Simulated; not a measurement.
# CuO (Cccm) in the unnamed code: notebook

Aim: see how the results for CuO move with the level of theory and the settings. Levels: HSE06, PBE0. Tasks: relaxation of cell and atoms, single point.

Program: the unnamed code. These are calculated values, not measurements. Logs are shortened: lines on timing, memory, paths and dates and some standing lists are left out, and cuts for length are marked.

**1. The structure**

The structure is orthorhombic, space group Cccm (No. 66). The conventional cell has a = 3.982 Å, b = 4.307 Å, c = 5.156 Å, α = 90.00°, β = 90.00°, γ = 90.00°. Around Cu (site symmetry 2/m) lie 4 O at 1.95 Å. O (site symmetry 222) is surrounded by 4 Cu at 1.95 Å.

Measurements of this composition are mostly on another form, of space group No. 15.

**2. Relaxation of cell and atoms, HSE06**

input

```
crystal:
  lattice:
    - [1.990968, -2.15355, 0.0]
    - [1.990968, 2.15355, 0.0]
    - [0.0, 0.0, 5.155928]
  atoms:
    - { symbol: Cu, position: [0.5, 0.0, 0.0] }
    - { symbol: Cu, position: [0.0, 0.5, 0.5] }
    - { symbol: O, position: [0.5, 0.5, 0.25] }
    - { symbol: O, position: [0.5, 0.5, 0.75] }
hamiltonian:
  xc: hse06
  pseudopotentials: { kind: paw }
kpoints:
  mp_grid: { grid: [6, 6, 4] }
scf:
  occupations: { method: fermi_dirac, width: 0.05 }
output:
  forces: true
  stress: true
  eigenvalues: true
relax:
  f_tol: 0.01
  max_steps: 40
  cell: { stress_tol: 0.05 }
```

Potentials or basis: unnamed-code PAW.

Standard output:

```text
GPUs: using 1 of 1 available (devices: 1).
Engine: dft, x86_64-unknown-linux-gnu
Pseudopotentials: kind: paw
Pseudopotential: Cu, paw, valence charge 19, recommended cutoff 420 eV (normal), Cu.paw
Pseudopotential: O, paw, valence charge 6, recommended cutoff 420 eV (normal), O.paw
Functional definition: HSE06
  parameter a = 0.25
  parameter omega = 0.11/bohr
  exchange = pbe_x - a*pbe_x_sr(omega) + a*exact_x_sr(omega)
  correlation = pbe_c
device memory: the entry about to start is reckoned to put 1.1 GiB on a device that reports 53.8 GiB free (of which the cap on the GPU budget leaves the run 18.0 GiB)
GPU FFT provider: cuFFT
GPU libraries: cuBLAS 13.8.2, cuFFT 12.4.0, cuSOLVER 12.3.4
Crystal: 4 atoms, lattice volume = 44.214 Å³
Basis set: ecut = 420 eV, 841 PW (Γ), exchange–correlation on 40×40×72 points (8 copies of the dense FFT grid, shifted against one another)
Bands: 30, of which v1, the nominal top of the filled ones, is band 25 counted from 1 (24 counted from 0)
Symmetry: 8 space group operations
Space group: Cccm (ITA 66), of the structure as read, at distance tolerance 3.5e-5 Å
k-points: 39 of 144
Non-local potential: Cu, projectors of the file, l = 0: 3, l = 1: 2, l = 2: 3, l = 3: 1
Non-local potential: O, projectors of the file, l = 0: 2, l = 1: 2, l = 2: 1
PAW form: soft (Blöchl's): semilocal exchange-correlation on the pseudo side does not see the compensation charge
PAW frozen core: Cu, regenerated for the run's functional, and the local potential with it (the file was generated under x = pbe(κ = 0.804, μ = 0.2195149727645171), c = pbe(β = 0.06672455060314922))
PAW frozen core: O, regenerated for the run's functional, and the local potential with it (the file was generated under x = pbe(κ = 0.804, μ = 0.2195149727645171), c = pbe(β = 0.06672455060314922))
PAW one-centre angular grid: Cu, 590 points (default); XC on 64 Gauss nodes
PAW one-centre angular grid: O, 110 points (default); XC on 96 Gauss nodes
Initial density: superposition of atomic densities (neutral atoms: chi_scale 0, normalization atom), corrected by the library's trained network
Initial wavefunctions: pseudopotential atomic-orbital guess
GPU buffer pool allocated for 14400 grid points (all kernels)
GPU transforms: local potential and band sums: pruned to the plane-wave sphere, on 20×20×36
Functional: x = pbe(κ = 0.804, μ = 0.2195149727645171), c = pbe(β = 0.06672455060314922), warm-up for x = pbe(κ = 0.804, μ = 0.2195149727645171) + 0.25 (exact − pbe) at short range (hse, ω = 0.20786987370883472 Å⁻¹), c = pbe(β = 0.06672455060314922); HSE06 as pw.x's `hse` composes it (authors' and Libxc's form: `xc: wpbeh`)
SCF iter   1: F=—  HF=-14382.580275 eV  |F-HF|=—  |Δ(HF+E_count)|=         —  Δρ=4.10e-3  dr2=3.13e-3  ethr=1.77e-3  ⟨swp⟩=8.8  Hψ=5090  notcnv=0
preconditioner: auto → Kerker (q_TF=auto, 2.785 Å⁻¹)  [metal: Δε(μ)=0.049 eV  Ē_g=11.087 eV  σ=0.050 eV  W_gap=0.24  n_scr=16 (ndim 8)  ℏωp=32.6 eV  f_vac=0.043  D(μ)=1.68/eV (n_scr^D=16)]
SCF iter   2: F=—  HF=-14382.580313 eV  |F-HF|=—  |Δ(HF+E_count)|=   3.76e-5  Δρ=2.06e-3  dr2=5.38e-4  ethr=6.26e-6  ⟨swp⟩=5.1  Hψ=2993  notcnv=0  defer=40
SCF iter   3: F=—  HF=-14382.580397 eV  |F-HF|=—  |Δ(HF+E_count)|=   8.46e-5  Δρ=1.21e-3  dr2=4.08e-4  ethr=1.08e-6  ⟨swp⟩=3.4  Hψ=2700  notcnv=0  defer=3
SCF iter   4: F=—  HF=-14382.580342 eV  |F-HF|=—  |Δ(HF+E_count)|=   5.49e-5  Δρ=4.76e-4  dr2=4.71e-5  ethr=8.16e-7  ⟨swp⟩=3.2  Hψ=2557  notcnv=0
SCF iter   5: F=—  HF=-14382.580339 eV  |F-HF|=—  |Δ(HF+E_count)|=   3.51e-6  Δρ=1.61e-4  dr2=6.71e-6  ethr=9.41e-8  ⟨swp⟩=3.0  Hψ=2555  notcnv=0
iter 6 solved again at ethr=6.33e-10 eV; its pass at ethr=1.34e-8 eV (dr2=3.17e-7 eV) is discarded
SCF iter   6: F=—  HF=-14382.580341 eV  |F-HF|=—  |Δ(HF+E_count)|=   2.15e-6  Δρ=3.28e-5  dr2=3.24e-7  ethr=6.33e-10  ⟨swp⟩=3.0  Hψ=4950  notcnv=0
SCF iter   7: F=—  HF=-14382.580341 eV  |F-HF|=—  |Δ(HF+E_count)|=   1.56e-7  Δρ=1.69e-5  dr2=9.31e-8  ethr=6.33e-10  ⟨swp⟩=3.0  Hψ=2600  notcnv=0
SCF iter   8: F=—  HF=-14382.580341 eV  |F-HF|=—  |Δ(HF+E_count)|=   4.19e-8  Δρ=5.02e-6  dr2=9.05e-9  ethr=1.86e-10  ⟨swp⟩=3.0  Hψ=2264  notcnv=0
SCF iter   9: F=—  HF=-14382.580341 eV  |F-HF|=—  |Δ(HF+E_count)|=   3.89e-9  Δρ=1.63e-6  dr2=7.63e-10  ethr=1.81e-11  ⟨swp⟩=3.0  Hψ=2787  notcnv=0
SCF iter  10: F=—  HF=-14382.580341 eV  |F-HF|=—  |Δ(HF+E_count)|=  6.48e-10  Δρ=6.47e-7  dr2=1.03e-10  ethr=1.70e-12 (applied; sched 1.53e-12)  ⟨swp⟩=3.0  Hψ=2704  notcnv=0
SCF iter  11: F=-14382.580341 eV  HF=-14382.580341 eV  |F-HF|=3.64e-12  |Δ(HF+E_count)|=  6.55e-11  Δρ=2.28e-7  dr2=1.57e-11  ethr=1.27e-12 (applied; sched 1.00e-12)  ⟨swp⟩=2.1  Hψ=2171  notcnv=0
SCF 1 converged in 11 iterations: F = -14382.580341 eV  dr2 = 1.57e-11
[... 481 lines left out ...]
GPU libraries: cuBLAS 13.8.2, cuFFT 12.4.0, cuSOLVER 12.3.4
GPU buffer pool allocated for 14400 grid points (all kernels)
GPU transforms: local potential and band sums: pruned to the plane-wave sphere, on 20×20×36
Exchange kernel: α = 0.2500, screened, ω = 0.2079 Å⁻¹, Wigner–Seitz truncation, v(0) = 1042.5887 eV·Å³, q-mesh 6×6×4, nearest image of the exchange supercell L = 17.50 Å, pair-density grid 18×18×30, without the augmentation charges, whose exchange is taken in its separable form by FFT convolution over the k-point mesh (sized by the pseudopotential files, 20×20×36 at the most), smooth part of the exact exchange by density-matrix convolution in up to 2.95 GiB of GPU memory as planned if the GPU has room (build and FFT work areas not counted)
Frozen-core exchange: fock
SCF iter   1: F=—  HF=-14379.280071 eV  |F-HF|=—  |Δ(HF+E_count)|=         —  Δρ=1.94e-6  dr2=6.74e-10  ethr=7.85e-11  ⟨swp⟩=11.2  Hψ=3360  notcnv=0
preconditioner: auto → Kerker (q_TF=auto, 2.793 Å⁻¹)  [metal: Δε(μ)=0.047 eV  Ē_g=13.564 eV  σ=0.050 eV  W_gap=0.23  n_scr=16 (ndim 8)  ℏωp=32.8 eV  f_vac=0.065  D(μ)=1.09/eV (n_scr^D=2)]
SCF iter   2: F=—  HF=-14379.280071 eV  |F-HF|=—  |Δ(HF+E_count)|=  1.29e-10  Δρ=6.26e-7  dr2=7.63e-11  ethr=1.94e-12 (applied; sched 1.22e-12)  ⟨swp⟩=3.1  Hψ=3015  notcnv=0
SCF iter   3: F=—  HF=-14379.280071 eV  |F-HF|=—  |Δ(HF+E_count)|=  2.46e-10  Δρ=5.18e-7  dr2=5.73e-11  ethr=1.75e-12 (applied; sched 1.00e-12)  ⟨swp⟩=4.8  Hψ=2435  notcnv=0
SCF iter   4: F=-14379.280071 eV  HF=-14379.280071 eV  |F-HF|=0.00e0  |Δ(HF+E_count)|=  1.09e-11  Δρ=1.04e-7  dr2=8.52e-12  ethr=1.37e-12 (applied; sched 1.00e-12)  ⟨swp⟩=2.0  Hψ=2160  notcnv=0
SCF 30 converged in 4 iterations: F = -14379.280071 eV  dr2 = 8.52e-12
  Residual-converged pass: ⟨swp⟩=3.0  Hψ=2999  notcnv=0  max |occ|·‖R‖ = 1.3e-7 eV (tolerance 1.3e-7 eV)  dr2=7.79e-12  dr2_onsite=1.16e-12  max |Δocc| = 2.6e-13
hybrid outer 2: dexx = +1.947e-10 eV, tail = 4.55e-11 eV, Δε = 3.12e-5 eV (about 2.93e-6 eV left of the loop's levels)
relax step  10: F+E_penalty+E_count = -14379.28007140 eV  Δ(F+E_penalty+E_count) = -7.793e-5 eV  max|allowed force component| = 1.388e-16 eV/Å  Δτ_max = 0.0000 Å  P = -0.002 GPa  Ω = 43.482 Å³  stress off target by 2.98e-2 GPa  SCF on the basis re-selected at this cell (its energy is not comparable with the rows above)  (10 SCF iters)
basis re-selected at this cell: Δ(F+E_penalty+E_count) = -7.793e-5 eV, ΔP = +0.001 GPa vs the last step (what re-selecting the basis moved, of the pressure what is left beyond the Pulay correction that the steps carried, after the strain that the cell walked since its last selection, with what the two solves' SCF thresholds leave and, on support functions, any second-order correction that the steps lacked; it is no measure of the basis error at this ecutwfc). This SCF's stress stands 2.98e-2 GPa from its target on what of the cell is left free (relax.cell.stress_tol is 5.00e-2 GPa) and its largest allowed force component is 1.39e-16 eV/Å (relax.f_tol is 1.00e-2 eV/Å): within both
hybrid SCF converged: 2 outer / 10 inner (+0 warm-up), last move |dexx| = 1.95e-10 eV, tail = 4.55e-11 eV
Stability not checked: this state was not tested for a lower state beside it, because the functional holds exact exchange (a hybrid, or Hartree-Fock), whose exchange loop this test does not read (fock_operator; see scf.lower_state_search)
Free energy (F): -14379.280071 eV
Frozen-core exchange: fock
Harris-Foulkes:  -14379.280071 eV  (|F-HF|=0.00e0)
Internal energy: -14379.271164 eV  (E = F + TS)
E sigma→0 (E₀):  -14379.275618 eV
Entropy (-TS):   -0.008907 eV (-2.227 meV/atom)
Fermi energy:    10.789912 eV
--- Per-component energies (eV) ---
  E_band       = -1058.270541
  E_kinetic    = 944.859869
  E_local      = -10122.240240  (includes V_loc(G=0)·N_el)
  E_nonlocal   = 888.680151
  E_hartree    = 4400.818097
  E_xc         = -259.291622
  E_vxc        = -329.904675  (∫ρ·V_xc dr)
  E_exx        = -254.998984  (= α·E_x^exact, valence–valence)
  E_paw        = -3455.446313  (= ΣΔE_a)
  E_vpaw       = -731.309587  (= ΣTr[D̂ρ^β])
  E_aug_tail   = 0.005515  (compensation charges beyond the density's cutoff)
  E_ewald      = -6521.153785
  E_core_change = -0.503852  (= ΣΔE_core)
  E_smearing   = -0.008907  (= −TS)
  E_closure    = 0.000000  (closes the sum)
  Σ components = -14379.280071   (vs F -14379.280071, Δ=-1.82e-12)
--- Forces (eV/Å), atoms counted from 1 ---
  atom   1  Cu     0.00000000    -0.00000000     0.00000000
  atom   2  Cu     0.00000000     0.00000000     0.00000000
  atom   3  O      0.00000000    -0.00000000    -0.00000000
  atom   4  O     -0.00000000     0.00000000     0.00000000
  max |Σ_I F_I| component: 5.17e-26 eV/Å
--- Stress (GPa, compression-positive) ---
        0.026841      -0.000000      -0.000000
       -0.000000      -0.029838       0.000000
       -0.000000       0.000000      -0.003309
  P = ⅓ Tr σ = -0.0021 GPa (-0.021 kbar)
--- Band table (eV; the first three rows and the last of 39) ---
  k-point 0: bands = ["-108.0103", "-108.0097", "-63.9193", "-63.9192", "-63.9040", "-63.8954", "-63.5639", "-63.5638", "-11.5736", "-10.1409", "1.2355", "4.0919", "4.1181", "5.4895", "5.8944", "6.0534", "6.4612", "6.4691", "6.7146", "6.8025", "6.8160", "6.8325", "7.3549", "7.6301", "11.6209", "11.6720", "12.9976", "17.7963", "19.5326", "25.1971"]
  k-point 1: bands = ["-108.0102", "-108.0098", "-63.9191", "-63.9191", "-63.9028", "-63.8967", "-63.5639", "-63.5638", "-11.3956", "-10.3909", "1.8775", "4.1460", "4.1659", "5.1273", "5.8546", "5.8759", "5.8781", "5.9137", "6.7277", "6.7897", "7.2234", "7.2331", "7.5528", "7.5705", "11.3479", "11.3884", "13.7633", "16.6246", "21.2135", "25.3870"]
  k-point 2: bands = ["-108.0100", "-108.0100", "-63.9190", "-63.9190", "-63.8998", "-63.8998", "-63.5638", "-63.5638", "-10.9281", "-10.9281", "3.4792", "3.4792", "4.2169", "4.2169", "5.5744", "5.5744", "5.9038", "5.9038", "6.7589", "6.7589", "7.0585", "7.0585", "8.0493", "8.0493", "11.0456", "11.0456", "15.1577", "15.1577", "23.8906", "23.8906"]
  k-point 38: bands = ["-108.0084", "-108.0084", "-63.9328", "-63.9328", "-63.8942", "-63.8942", "-63.5755", "-63.5755", "-10.1055", "-10.1055", "3.6683", "3.6683", "3.7121", "3.7121", "4.2405", "4.2405", "6.1890", "6.1890", "6.6874", "6.6874", "7.5256", "7.5256", "8.0676", "8.0676", "10.2264", "10.2264", "15.5521", "15.5521", "23.1003", "23.1003"]
--- Relaxed structure (7 steps of the walk, 7 accepted, 3 SCFs on fresh bases) ---
  F+E_penalty+E_count = -14379.28007140 eV   max|allowed force component| = 1.388e-16 eV/Å   (the final SCF, on the basis selected at the relaxed cell)
  cell:  # Å, volume = 43.4817 Å³
    - [2.048846891849676, -2.074766586963083, 5.335400856193085e-18]
    - [2.048846891849676, 2.074766586963083, -5.335400856193091e-18]
    - [-7.301330114868284e-33, -1.2773765487529853e-17, 5.114435835647529]
  atoms:
    - { symbol: Cu, position: [0.5, 2.7755575615628914e-17, 0.0] }
    - { symbol: Cu, position: [2.6216394585845303e-17, 0.5, 0.5] }
    - { symbol: O, position: [0.5, 0.5, 0.25] }
    - { symbol: O, position: [0.5, 0.5, 0.7500000000000001] }
```

Run time: 3.9 min. Hardware: 1 × NVIDIA H100 80GB HBM3 with 2 threads of AMD EPYC 7R13 (Zen 3), shared host; peak memory 2.5 GiB.

What came out:

```yaml
Free_energy: -14379.2801 eV
Relaxed_volume: 10.87 Å³/atom
Relaxed_cell: a = 2.916 Å, b = 2.916 Å, c = 5.114 Å, α = 90.00°, β = 90.00°, γ = 90.72°
Space_group_after_relaxing_to_0.05_Å: Cccm (No. 66)
Energy_gained_by_relaxing: 2.7 meV/atom
Ionic_steps: 10
Pressure_after_relaxing: 0.0 GPa
Band_gap_on_the_k_mesh: none (metal or under the smearing width)
```

Step by step:
| step | energy change (eV) | largest force (eV/Å) | volume (Å³) |
| --- | --- | --- | --- |
| 1 | 0.0000 | 0.0000 | 44.21 |
| 2 | -0.0079 | 0.0000 | 43.82 |
| 3 | -0.0121 | 0.0000 | 43.40 |
| 4 | -0.0124 | 0.0000 | 43.47 |
| 5 | -0.0125 | 0.0000 | 43.47 |
| 6 | -0.0102 | 0.0000 | 43.47 |
| 7 | -0.0104 | 0.0000 | 43.47 |
| 8 | -0.0106 | 0.0000 | 43.47 |
| 9 | -0.0106 | 0.0000 | 43.48 |
| 10 | -0.0107 | 0.0000 | 43.48 |

Final structure:
```yaml
crystal:
  lattice:
    - [2.04885, -2.07477, 0.00000]
    - [2.04885, 2.07477, 0.00000]
    - [0.00000, 0.00000, 5.11444]
  atoms:
    - { symbol: Cu, position: [0.50000, 0.00000, 0.00000] }
    - { symbol: Cu, position: [0.00000, 0.50000, 0.50000] }
    - { symbol: O, position: [0.50000, 0.50000, 0.25000] }
    - { symbol: O, position: [0.50000, 0.50000, 0.75000] }
```

Caveat: the plane-wave basis is chosen anew once the cell has moved, so the energies of steps on either side of that aren't comparable; the pressure holds a Pulay correction of +0.6 GPa for the finite cutoff; the run has no spin polarisation; the PAW data sets come from PBE, with cores solved anew for the run's functional, which leaves a small shift of forces and pressure.

**3. Single point, PBE0**

input, as its differences from that of step 2:

```diff
@@ -11,3 +11,3 @@
 hamiltonian:
-  xc: hse06
+  xc: pbe0
   pseudopotentials: { kind: paw }
@@ -21,5 +21,5 @@
   eigenvalues: true
-relax:
-  f_tol: 0.01
-  max_steps: 40
-  cell: { stress_tol: 0.05 }
+  write_density: true
+  write_potential: true
+  elf: true
+  volumetric_format: npy
```

Potentials or basis: unnamed-code PAW.

Run time: 33 s. Hardware: 1 × NVIDIA H100 80GB HBM3 with 2 threads of AMD EPYC 7R13 (Zen 3), shared host; peak memory 2.4 GiB.

The run converged. Its results:

```yaml
Free_energy: -14379.5714 eV
Pressure: -3.4 GPa
Band_gap_on_the_k_mesh: none (metal or under the smearing width)
```

Stress tensor (GPa, compression positive):
```
-2.48  0.00  0.00
 0.00 -3.15  0.00
 0.00  0.00 -4.67
```

Levels at points of the mesh, in eV from the Fermi level:
```tsv
k point	band 22	band 23	band 24	band 25	band 26	band 27	band 28	band 29
(0.00, 0.00, 0.00)	-4.22	-3.76	-3.43	1.05	1.39	2.55	7.42	9.08
(0.00, 0.00, -0.50)	-4.05	-3.03	-3.03	0.55	0.55	4.74	4.74	13.41
(0.00, -0.50, 0.00)	-3.61	-3.23	-2.93	0.46	1.08	5.01	7.55	7.93
(0.00, -0.50, -0.50)	-3.95	-3.79	-3.41	-0.78	1.26	5.66	7.58	9.60
(-0.50, -0.50, 0.00)	-4.29	-2.84	-2.74	-2.41	2.00	3.32	8.78	10.82
(-0.50, -0.50, -0.50)	-3.56	-3.05	-3.05	-0.83	-0.83	5.27	5.27	12.01
```

Caveat: the pressure holds a Pulay correction of +0.6 GPa for the finite cutoff; the run has no spin polarisation; the PAW data sets come from PBE, with cores solved anew for the run's functional, which leaves a small shift of forces and pressure; the thresholds are loose for stress.

(Part 1 of 2 ends here.)
